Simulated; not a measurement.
## Co: the effect of functional

The system is Co.

```xyz
2
Lattice="2.4215 0.0000 0.0000 -1.2108 2.0971 0.0000 0.0000 0.0000 3.9391" Properties=species:S:1:pos:R:3 pbc="T T T"
Co    1.2108    0.6990    2.9543
Co    0.0000    1.3981    0.9848
```

The cell isn't the ideal one: volume scaled by 0.94.

Alike in all runs:

```yaml
Program: an electronic-structure code
Task: single point
Potentials_or_basis: all-electron LAPW, scalar-relativistic
Cutoff: 331 eV (chosen from the basis error)
Basis_error_allowed: 0.001 eV/atom
k_mesh: 12 × 12 × 7
Occupations: fermi-dirac, width 0.05 eV
Spin: collinear spin, ferromagnetic start
Starting_moments: "[2.0, 2.0] μB"
```

```csv
functional,pressure (GPa),moment (μB)
LDA,-0.4,2.98
PBEsol,?,?
r2SCAN,16.2,3.43
```

What does the run with functional PBEsol give?

Pressure 9.0 GPa; moment 3.03 μB.

Run times: 3 timed runs behind this (inputs of 2 atoms) took 27 to 49 s of wall time each, on 2 threads of AMD EPYC 7R43 (Zen 3). The hosts were shared, so the times are rough. The program was a development build.
